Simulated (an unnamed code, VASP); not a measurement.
# Cross-check of TiAl35N36 (Ti_Al) between VASP and the unnamed code, part 3 of 3

One calculation is typed for both programs; each brings its own data sets. How far apart do they land? Of the first pair: The structure shown is the start of the unnamed-code relaxation below; VASP solves that cell, so the two are compared at the walk's first step.

VASP 6.6.1 and the unnamed code.

So far. Step 3 (VASP: single point, r2SCAN, start cell, pair 1): The run ends at a pressure of -0.84 GPa, with forces up to 2.4 eV/Å. Step 6 (VASP: single point, r2SCAN, relaxed atoms in a fixed …): The run ends at a pressure of -1.61 GPa, with forces up to 0.079 eV/Å.

## (8) the unnamed code: relaxation, r2SCAN

Level of this step: the unnamed code beside VASP: Kohn-Sham DFT, plane waves, r2SCAN (unnamed code).

The two programs are compared at the cell with which this relaxation starts, whose forces are those of its first step.

The structure compared here is the start of the unnamed-code relaxation; VASP solves that cell, so the two are compared at the walk's first step.

input.yaml

```yaml
crystal:
  lattice:
    - [9.31956554, 9.0e-08, 0.0]
    - [-4.65978284, 8.07098046, 0.0]
    - [0.0, 0.0, 9.95647772]
  atoms:
    - { symbol: Al, position: [0.22222222, 0.11111111, 0.24960167] }
    - { symbol: Al, position: [0.11111111, 0.22222222, 0.49960167] }
    - { symbol: "N", position: [0.22222222, 0.11111111, 0.44039833] }
    - { symbol: "N", position: [0.11111111, 0.22222222, 0.19039833] }
    - { symbol: Al, position: [0.22222222, 0.11111111, 0.74960167] }
    - { symbol: Al, position: [0.11111111, 0.22222222, 0.99960167] }
    - { symbol: "N", position: [0.22222222, 0.11111111, 0.94039833] }
    - { symbol: "N", position: [0.11111111, 0.22222222, 0.69039833] }
    - { symbol: Al, position: [0.22222222, 0.44444444, 0.24960167] }
    - { symbol: Al, position: [0.11111111, 0.55555556, 0.49960167] }
    - { symbol: "N", position: [0.22222222, 0.44444444, 0.44039833] }
    - { symbol: "N", position: [0.11111111, 0.55555556, 0.19039833] }
    - { symbol: Al, position: [0.22222222, 0.44444444, 0.74960167] }
    - { symbol: Al, position: [0.11111111, 0.55555556, 0.99960167] }
    - { symbol: "N", position: [0.22222222, 0.44444444, 0.94039833] }
    - { symbol: "N", position: [0.11111111, 0.55555556, 0.69039833] }
    - { symbol: Al, position: [0.22222222, 0.77777778, 0.24960167] }
    - { symbol: Al, position: [0.11111111, 0.88888889, 0.49960167] }
    - { symbol: "N", position: [0.22222222, 0.77777778, 0.44039833] }
    - { symbol: "N", position: [0.11111111, 0.88888889, 0.19039833] }
    - { symbol: Al, position: [0.22222222, 0.77777778, 0.74960167] }
    - { symbol: Al, position: [0.11111111, 0.88888889, 0.99960167] }
    - { symbol: "N", position: [0.22222222, 0.77777778, 0.94039833] }
    - { symbol: "N", position: [0.11111111, 0.88888889, 0.69039833] }
    - { symbol: Al, position: [0.55555556, 0.11111111, 0.24960167] }
    - { symbol: Al, position: [0.44444444, 0.22222222, 0.49960167] }
    - { symbol: "N", position: [0.55555556, 0.11111111, 0.44039833] }
    - { symbol: "N", position: [0.44444444, 0.22222222, 0.19039833] }
    - { symbol: Al, position: [0.55555556, 0.11111111, 0.74960167] }
    - { symbol: Al, position: [0.44444444, 0.22222222, 0.99960167] }
    - { symbol: "N", position: [0.55555556, 0.11111111, 0.94039833] }
    - { symbol: "N", position: [0.44444444, 0.22222222, 0.69039833] }
    - { symbol: Al, position: [0.55555556, 0.44444444, 0.24960167] }
    - { symbol: Ti, position: [0.44444444, 0.55555556, 0.49960167] }
    - { symbol: "N", position: [0.55555556, 0.44444444, 0.44039833] }
    - { symbol: "N", position: [0.44444444, 0.55555556, 0.19039833] }
    - { symbol: Al, position: [0.55555556, 0.44444444, 0.74960167] }
    - { symbol: Al, position: [0.44444444, 0.55555556, 0.99960167] }
    - { symbol: "N", position: [0.55555556, 0.44444444, 0.94039833] }
    - { symbol: "N", position: [0.44444444, 0.55555556, 0.69039833] }
    - { symbol: Al, position: [0.55555556, 0.77777778, 0.24960167] }
    - { symbol: Al, position: [0.44444444, 0.88888889, 0.49960167] }
    - { symbol: "N", position: [0.55555556, 0.77777778, 0.44039833] }
    - { symbol: "N", position: [0.44444444, 0.88888889, 0.19039833] }
    - { symbol: Al, position: [0.55555556, 0.77777778, 0.74960167] }
    - { symbol: Al, position: [0.44444444, 0.88888889, 0.99960167] }
    - { symbol: "N", position: [0.55555556, 0.77777778, 0.94039833] }
    - { symbol: "N", position: [0.44444444, 0.88888889, 0.69039833] }
    - { symbol: Al, position: [0.88888889, 0.11111111, 0.24960167] }
    - { symbol: Al, position: [0.77777778, 0.22222222, 0.49960167] }
    - { symbol: "N", position: [0.88888889, 0.11111111, 0.44039833] }
    - { symbol: "N", position: [0.77777778, 0.22222222, 0.19039833] }
    - { symbol: Al, position: [0.88888889, 0.11111111, 0.74960167] }
    - { symbol: Al, position: [0.77777778, 0.22222222, 0.99960167] }
    - { symbol: "N", position: [0.88888889, 0.11111111, 0.94039833] }
    - { symbol: "N", position: [0.77777778, 0.22222222, 0.69039833] }
    - { symbol: Al, position: [0.88888889, 0.44444444, 0.24960167] }
    - { symbol: Al, position: [0.77777778, 0.55555556, 0.49960167] }
    - { symbol: "N", position: [0.88888889, 0.44444444, 0.44039833] }
    - { symbol: "N", position: [0.77777778, 0.55555556, 0.19039833] }
    - { symbol: Al, position: [0.88888889, 0.44444444, 0.74960167] }
    - { symbol: Al, position: [0.77777778, 0.55555556, 0.99960167] }
    - { symbol: "N", position: [0.88888889, 0.44444444, 0.94039833] }
    - { symbol: "N", position: [0.77777778, 0.55555556, 0.69039833] }
    - { symbol: Al, position: [0.88888889, 0.77777778, 0.24960167] }
    - { symbol: Al, position: [0.77777778, 0.88888889, 0.49960167] }
    - { symbol: "N", position: [0.88888889, 0.77777778, 0.44039833] }
    - { symbol: "N", position: [0.77777778, 0.88888889, 0.19039833] }
    - { symbol: Al, position: [0.88888889, 0.77777778, 0.74960167] }
    - { symbol: Al, position: [0.77777778, 0.88888889, 0.99960167] }
    - { symbol: "N", position: [0.88888889, 0.77777778, 0.94039833] }
    - { symbol: "N", position: [0.77777778, 0.88888889, 0.69039833] }
  host:
    repeats: [3, 3, 2]
    atoms:
      - { symbol: Al, position: [0.66666667, 0.33333333, 0.49920333] }
      - { symbol: Al, position: [0.33333333, 0.66666667, 0.99920333] }
      - { symbol: "N", position: [0.66666667, 0.33333333, 0.88079667] }
      - { symbol: "N", position: [0.33333333, 0.66666667, 0.38079667] }
total_charge: -1
basis:
  ecutwfc: 500
  xc_grid: 2
hamiltonian:
  xc: r2scan
  pseudopotentials: { kind: paw, paw: { folder: soft_1 } }
kpoints:
  mp_grid: { grid: [1, 1, 1], shift: [0.25, 0.25, 0.25] }
scf:
  occupations: { method: fixed }
  max_iter: 100
output:
  forces: true
  charged_corrections:
    epsilon: [4.49, 4.49, 4.72]
    static_epsilon: [8.15, 8.15, 9.65]
    defect_position: [0.444444, 0.555556, 0.499602]
relax:
  f_tol: 0.02
  max_steps: 80
  random_displacement: { amplitude: 0.05, seed: 7207 }
checkpoint:
  write: "../qm1.relax.run"
  compress: false
  write_wavefunctions: true
  write_every: 100000
```

Command:

```bash
$ dft run input.yaml --threads 4 --pin off --max-ram 7536MiB --backend cpu --events-out ev --progress --plain --runs-dir out
```

Numbers of over 12 decimals in the logs are rounded to 6 here.

Output:

```text
[...]
Crystal: 72 atoms, lattice volume = 748.907 Å³
Basis set: ecut = 500 eV, 18913 PW (Γ), exchange–correlation on 144×144×150 points (8 copies of the dense FFT grid, shifted against one another)
Bands: 221, of which v1, the nominal top of the filled ones, is band 149 counted from 1 (148 counted from 0)
Symmetry: 1 space group operations
k-points: 1
[...]
SCF iter   1: F=—  HF=-35411.862944 eV  |F-HF|=—  |Δ(HF+E_count)|=         —  Δρ=1.34e-1  dr2=1.80e2  dr2_τ=1.90e1  ethr=3.10e-3  ⟨swp⟩=6.0  Hψ=751  notcnv=0  defer=68
[...]
- { symbol: N, position: [0.110179, 0.555121, 0.692527] }
[...]
- { symbol: Ti, position: [0.468830, 0.566774, 0.485301] }
[...]
- { symbol: Al, position: [0.888995, 0.777882, 0.248842] }
    - { symbol: Al, position: [0.770849, 0.877408, 0.505734] }
    - { symbol: N, position: [0.892361, 0.779841, 0.437405] }
    - { symbol: N, position: [0.779113, 0.889368, 0.187894] }
    - { symbol: Al, position: [0.889205, 0.777939, 0.751489] }
    - { symbol: Al, position: [0.778605, 0.889829, 0.998647] }
    - { symbol: N, position: [0.889661, 0.778384, 0.941299] }
    - { symbol: N, position: [0.780349, 0.891436, 0.696746] }
```

Run time: 2.3 min. Hardware: 4 threads of Arm Neoverse V1, shared host; peak memory 1.7 GiB.

## (9) VASP: single point, r2SCAN, start cell, pair 3

The same cell, functional and mesh now go to VASP, with its own data sets.

INCAR

```
SYSTEM = TiAl35N36
PREC = Accurate
ENCUT = 580
EDIFF = 1E-06
NELM = 120
ISMEAR = 0
SIGMA = 0.01
LREAL = Auto
ALGO = Normal
METAGGA = R2SCAN
LASPH = .TRUE.
NELECT = 298
NBANDS = 200
LORBIT = 11
LWAVE = .FALSE.
LCHARG = .FALSE.
ISIF = 2
ISYM = 0
GGA_COMPAT = .FALSE.
EFERMI = MIDGAP
LMIXTAU = .TRUE.
NCORE = 2
```

POSCAR

```
TiAl35N36
1.0
    9.3195655359      0.0000000860      0.0000000000
   -4.6597828424      8.0709804634      0.0000000000
    0.0000000000      0.0000000000      9.9564777190
Al N Ti
35 36 1
Direct
    0.2208846904      0.1100243006      0.2447138505
    0.1082370338      0.2175704673      0.4963250197
    0.2277327795      0.1141805490      0.7518771408
    0.1127194463      0.2275267545      0.0020046528
    0.2212815246      0.4491142058      0.2508218338
    0.1154114336      0.5538619515      0.4999515030
    0.2193256753      0.4435556495      0.7451935523
    0.1076539985      0.5579106542      0.0012613176
    0.2206672972      0.7821914586      0.2494604086
    0.1127412528      0.8922891120      0.4954043126
    0.2249870214      0.7762991137      0.7459928310
    0.1139179664      0.8890645966      0.0039285259
    0.5565082077      0.1072345493      0.2467694971
    0.4393658110      0.2204623057      0.4968198734
    0.5530700900      0.1112298508      0.7451818012
    0.4506131485      0.2251673102      0.9991582647
    0.5592706421      0.4484274207      0.2530933199
    0.5517645272      0.4384886035      0.7484483178
    0.4413268066      0.5563722998      0.0033283137
    0.5584699594      0.7796671025      0.2540146296
    0.4419237031      0.8925044478      0.5000631891
    0.5574477501      0.7736297939      0.7492401641
    0.4399309402      0.8829581480      0.9995265676
    0.8898933636      0.1123152172      0.2545132999
    0.7838369745      0.2255113788      0.4985842524
    0.8911513693      0.1143312052      0.7453551556
    0.7758359144      0.2198835620      0.0041953874
    0.8857208049      0.4432322616      0.2539031444
    0.7761887717      0.5597209600      0.4981853161
    0.8827783487      0.4406470738      0.7500495869
    0.7754798527      0.5592943700      0.0005056287
    0.8866750624      0.7782230365      0.2540612324
    0.7766614593      0.8837176556      0.4972026393
    0.8947684459      0.7790292582      0.7495280169
    0.7720100001      0.8872086813      0.9981563039
    0.2279608446      0.1159448948      0.4399532770
    0.1099489673      0.2168720391      0.1882997233
    0.2231362694      0.1090892222      0.9447899413
    0.1075833374      0.2161053417      0.6910614571
    0.2225785584      0.4393267952      0.4411488806
    0.1065651171      0.5510678673      0.1931079498
    0.2196228552      0.4419299486      0.9448126401
    0.1075657339      0.5556207218      0.6941399554
    0.2232072109      0.7763038220      0.4357946778
    0.1068034204      0.8850552945      0.1936468955
    0.2201169070      0.7772572378      0.9357016872
    0.1085898243      0.8924757064      0.6910724047
    0.5598385125      0.1126206359      0.4368184335
    0.4410632081      0.2160685396      0.1909023506
    0.5600720848      0.1101174703      0.9419950774
    0.4409043150      0.2193125073      0.6864176462
    0.5552897002      0.4484287837      0.4436107954
    0.4397906899      0.5518272510      0.1934424055
    0.5614690813      0.4461960933      0.9413819088
    0.4450525577      0.5557914534      0.6953955199
    0.5518151352      0.7745932456      0.4365889346
    0.4433873983      0.8930186357      0.1880588751
    0.5563305611      0.7830152707      0.9424513633
    0.4471981406      0.8862701371      0.6878986920
    0.8923423461      0.1084868099      0.4395067336
    0.7742320721      0.2221707687      0.1941879503
    0.8865443706      0.1100491976      0.9450455538
    0.7821382129      0.2280130575      0.6915400400
    0.8834409283      0.4391725318      0.4402305839
    0.7810501473      0.5533584120      0.1880945303
    0.8866373913      0.4422826867      0.9449751474
    0.7793944442      0.5612642669      0.6919675004
    0.8855566302      0.7757149150      0.4446155684
    0.7804759444      0.8944703764      0.1925756331
    0.8827441616      0.7740234229      0.9404206251
    0.7722109835      0.8838177674      0.6909179324
    0.4459610738      0.5601459429      0.5028943107
```

KPOINTS

```
Points of the shifted mesh
1
Reciprocal
 0.2500000000  0.2500000000  0.2500000000 1
```

The projector-augmented-wave data sets are Al, N and Ti_sv (PBE family, release 64).

Command:

```bash
$ mpirun -np 8 vasp_std
```

Output:

```text
[... set-up lines as in an earlier step ...]
 entering main loop
       N       E                     dE             d eps       ncg     rms          rms(c)
DAV:   1     0.147766986659E+04    0.14777E+04   -0.15399E+05   400   0.155E+03
DAV:   2    -0.639453227638E+03   -0.21171E+04   -0.20261E+04   496   0.326E+02
DAV:   3    -0.839863732651E+03   -0.20041E+03   -0.19767E+03   496   0.109E+02
DAV:   4    -0.848076327169E+03   -0.82126E+01   -0.81719E+01   576   0.212E+01
DAV:   5    -0.848247470981E+03   -0.17114E+00   -0.17093E+00   528   0.285E+00BRMIX: very serious problems
 the old and the new charge density differ
 old charge density:   297.00000 new  298.00000
    0.580E+01
DAV:   6    -0.713580708505E+03    0.13467E+03   -0.34779E+02   544   0.422E+01    0.273E+01
DAV:   7    -0.689306565662E+03    0.24274E+02   -0.76176E+01   560   0.302E+01    0.185E+01
DAV:   8    -0.678148152395E+03    0.11158E+02   -0.65416E+00   512   0.107E+01    0.106E+01
DAV:   9    -0.679203054712E+03   -0.10549E+01   -0.47549E+00   544   0.570E+00    0.712E+00
[...]
DAV:  25    -0.683603450931E+03   -0.17380E-05   -0.73728E-05   480   0.105E-02    0.104E-02
DAV:  26    -0.683603454098E+03   -0.31663E-05   -0.11592E-05   392   0.703E-03    0.194E-02
DAV:  27    -0.683603453669E+03    0.42843E-06   -0.25500E-06   288   0.528E-03
   1 F= -.68360345E+03 E0= -.68360345E+03  d E =-.632597E-05
```

Hardware: 8 MPI ranks of AMD EPYC 9R45 (Zen 5), shared host.

OUTCAR, selected parts (step 9):

```text
 POSITION                                       TOTAL-FORCE (eV/Angst)
 -----------------------------------------------------------------------------------
      1.54586      0.88800      2.43649         0.219728      0.202333      0.611961
     -0.00511      1.75601      4.94165         0.428480      0.948093      0.871829
      1.59031      0.92155      7.48605        -1.220414     -0.569192      0.359444
     -0.00973      1.83636      0.01996        -0.069138     -1.398248     -0.353731
     -0.03053      3.62479      2.49730         0.335021     -1.379731      0.187895
     -1.50529      4.47021      4.97776        -0.338173     -0.423198      0.310130
     -0.02285      3.57993      7.41950         0.460723     -0.047842      0.679268
     -1.59645      4.50289      0.01256         0.349507     -0.813187     -0.193552
     -1.58832      6.31305      2.48375         0.757895     -0.923460     -0.056832
     -3.10717      7.20165      4.93248         0.049412     -0.401259      0.639175
     -1.52060      6.26549      7.42746        -0.729182      0.290870      0.141977
     -3.08118      7.17562      0.03911        -0.991212     -0.274498     -0.744578
      4.68672      0.86549      2.45695        -0.810373      0.781083      0.517738
      3.06739      1.77935      4.94658         1.403494      0.931347     -0.115565
[...]
-----------------------------------------------------------------------------------
    total drift:                                0.001323      0.002039      0.005756

  FREE ENERGIE OF THE ION-ELECTRON SYSTEM (eV)
  ---------------------------------------------------
  free  energy   TOTEN  =      -683.6034536692 eV

  energy  without entropy=     -683.6034473433  energy(sigma->0) =     -683.60345051
```

The run ends at a pressure of 4.68 GPa, with forces up to 3.6 eV/Å.

## (10) Differences

Forces on 8 of the 72 atoms, those with the largest forces and the largest differences (eV/Å; atoms numbered as in POSCAR):

```csv
atom,"unnamed code x, y, z","VASP x, y, z"
N36,"-0.994, -1.279, -0.802","-1.007, -1.290, -0.809"
N40,"-2.803, -1.245, -1.002","-2.833, -1.273, -1.020"
N47,"1.712, -0.009, -0.703","1.722, -0.011, -0.703"
N52,"2.309, -2.038, -1.233","2.387, -2.075, -1.277"
N55,"-0.142, -0.923, 2.863","-0.151, -0.926, 2.902"
N56,"-0.123, 3.539, -0.269","-0.105, 3.625, -0.296"
N68,"1.022, 0.722, -1.186","1.030, 0.727, -1.195"
Ti72,"0.170, 0.193, -0.994","0.123, 0.164, -0.956"
```

The forces differ by 14 meV/Å r.m.s., which is 1.6 % of the r.m.s. force of 0.827 eV/Å (both taken over all components). The cell carries a charge of -1 e against a uniform background, so its pressure also hangs on how the neutralising background is counted, and in a defect's cell a gap may be the spacing between its levels.

## (11) Results

* r.m.s. force difference (single point, r2SCAN, start cell, pair 1): 1.7 % of the r.m.s. force
* difference in gap on the k mesh (single point, r2SCAN, relaxed atoms in a fixed cell, pair 2): -0.010 eV
* r.m.s. force difference (single point, r2SCAN, relaxed atoms in a fixed cell, pair 2): 11 meV/Å
* r.m.s. force difference (single point, r2SCAN, start cell, pair 3): 1.6 % of the r.m.s. force

The r.m.s. force difference is 11 meV/Å (single point, r2SCAN, relaxed atoms in a fixed cell, pair 2), within the 12 meV/Å picked in this series as the mark of a large difference. 1 further pair of this series is not shown here. Such differences can come from data sets, numerical settings and the points named under the comparisons, not from the functional's error against experiment.

[Lines on the potential files, build, host, timing and source positions are cut from VASP's logs without a mark.]

[Logs are printed without paths, hosts, clocks, repeated set-up lines and the standing remarks that a program may print on its own settings, such as how far it seeks lower states.]

[Hosts, paths, dates, database ids (printed as entryN), source tags and the programs' standing remarks are cut or masked in the printed files.]

[VASP runs that did not converge can be left out without a line of their own.]
